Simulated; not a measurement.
A plane-wave DFT run (scalar-relativistic PAW potentials unless the input names others): input and command.

```yaml
crystal:
  lattice:
    - [4.1870679111, 0.0, 0.0]
    - [0.0, 4.1870679111, 0.0]
    - [0.0, 0.0, 4.1870679111]
  atoms:
    - { symbol: Mg, position: [0.0, 0.0, 0.0] }
    - { symbol: Au, position: [0.5, 0.5, 0.0] }
    - { symbol: Au, position: [0.5, 0.0, 0.5] }
    - { symbol: Au, position: [0.0, 0.5, 0.5] }
basis:
  ecutwfc: 500
kpoints:
  mp_grid: { grid: [10, 10, 10] }
hamiltonian:
  xc: r2scan
scf:
  occupations: { method: methfessel_paxton, width: 1.0 }
  max_iter: 80
output:
  forces: true
  eigenvalues: true
  stress: true
```

```bash
dft run input.yaml --threads 1 --pin off --max-ram 2560MiB --backend cpu --events-out ev --progress --plain --runs-dir out
```

Abridged log:
```
Basis set: ecut = 500 eV, 1863 PW (Γ), exchange–correlation on 128×128×128 points (64 copies of the dense FFT grid, shifted against one another)
Bands: 45, of which v1, the nominal top of the filled ones, is band 34 counted from 1 (33 counted from 0)
Symmetry: 48 space group operations
k-points: 56 of 1000
SCF iter   1: F=—  HF=-41418.401343 eV  |F-HF|=—  |Δ(HF+E_count)|=         —  Δρ=1.25e-2  dr2=1.31e-1  dr2_τ=1.51e-2  ethr=1.77e-3  ⟨swp⟩=8.6  Hψ=9866  notcnv=0
SCF iter   2: F=—  HF=-41418.402246 eV  |F-HF|=—  |Δ(HF+E_count)|=   9.03e-4  S|Δr|=    0.00e0  Δρ=4.75e-3  dr2=2.27e-2  dr2_τ=2.95e-3  ethr=1.95e-4  ⟨swp⟩=2.6  Hψ=4478  notcnv=0
SCF iter   3: F=—  HF=-41418.402130 eV  |F-HF|=—  |Δ(HF+E_count)|=   1.16e-4  S|Δr|=    0.00e0  Δρ=1.91e-3  dr2=4.48e-3  dr2_τ=9.22e-5  ethr=3.38e-5  ⟨swp⟩=2.6  Hψ=3394  notcnv=0
SCF iter   4: F=—  HF=-41418.402242 eV  |F-HF|=—  |Δ(HF+E_count)|=   1.12e-4  S|Δr|=    0.00e0  Δρ=7.43e-4  dr2=5.39e-4  dr2_τ=1.35e-5  ethr=6.69e-6  ⟨swp⟩=2.2  Hψ=3404  notcnv=0
SCF iter   5: F=—  HF=-41418.402233 eV  |F-HF|=—  |Δ(HF+E_count)|=   8.86e-6  S|Δr|=    0.00e0  Δρ=2.57e-4  dr2=9.29e-5  dr2_τ=3.68e-6  ethr=8.05e-7  ⟨swp⟩=2.1  Hψ=3463  notcnv=0
SCF iter   6: F=—  HF=-41418.402214 eV  |F-HF|=—  |Δ(HF+E_count)|=   1.83e-5  S|Δr|=    0.00e0  Δρ=1.30e-4  dr2=8.44e-6  dr2_τ=4.75e-7  ethr=1.39e-7  ⟨swp⟩=2.0  Hψ=4096  notcnv=0
SCF iter   7: F=—  HF=-41418.402218 eV  |F-HF|=—  |Δ(HF+E_count)|=   3.06e-6  S|Δr|=    0.00e0  Δρ=3.64e-5  dr2=1.31e-6  dr2_τ=6.26e-8  ethr=1.26e-8  ⟨swp⟩=2.3  Hψ=3931  notcnv=0
SCF iter   8: F=—  HF=-41418.402218 eV  |F-HF|=—  |Δ(HF+E_count)|=   2.38e-7  S|Δr|=    0.00e0  Δρ=9.19e-6  dr2=1.05e-7  dr2_τ=9.53e-10  ethr=1.95e-9  ⟨swp⟩=2.0  Hψ=3351  notcnv=0
SCF iter   9: F=-41418.402218 eV  HF=-41418.402218 eV  |F-HF|=3.49e-10  |Δ(HF+E_count)|=   1.11e-8  S|Δr|=    0.00e0  Δρ=2.05e-6  dr2=6.37e-9  dr2_τ=2.43e-10  ethr=1.49e-10  ⟨swp⟩=9.9  Hψ=10249  notcnv=0
SCF 1 converged in 9 iterations: F = -41418.402218 eV  dr2 = 6.37e-9
SCF converged after 9 iterations
Stability not checked: this state was not tested for a lower state beside it, because cold or Methfessel-Paxton smearing, or corrected tetrahedra, fill the levels in a way that the test cannot read (fill_not_monotonic; see scf.lower_state_search)
Free energy (F): -41418.402218 eV
Harris-Foulkes:  -41418.402218 eV  (|F-HF|=3.49e-10)
Internal energy: -41418.382144 eV  (E = F + TS)
E sigma→0 (E₀):  -41418.397199 eV
Entropy (-TS):   -0.020073 eV (-5.018 meV/atom)
Fermi energy:    16.025037 eV
--- Forces (eV/Å), atoms counted from 1 ---
  atom   1  Mg     0.00000000     0.00000000     0.00000000
  atom   2  Au     0.00000000     0.00000000     0.00000000
  atom   3  Au     0.00000000     0.00000000     0.00000000
  atom   4  Au     0.00000000     0.00000000     0.00000000
--- Stress (GPa, compression-positive) ---
       -6.446897       0.000000       0.000000
        0.000000      -6.446897       0.000000
        0.000000       0.000000      -6.446897
  P = ⅓ Tr σ = -6.4469 GPa (-64.469 kbar)
```

One setting here is unusual or wrong in general: a smearing of electronvolts (scf.occupations: {"method": "gaussian", "width": 0.1} → {"method": "methfessel_paxton", "width": 1.0}). For this cell it did little harm to the result: the run converged in 9 SCF iterations (reference: 8) with an energy at zero smearing 0.46 meV/atom below the reference's, pressure -6.45 GPa, largest force 0.000 eV/Å, no gap on the mesh. A reference run from the same start on usual settings converged with pressure -6.33 GPa, largest force 0.000 eV/Å, no gap on the mesh.

It took 26 s on 1 thread of Arm Neoverse V1 (shared host), peak memory 0.56 GiB.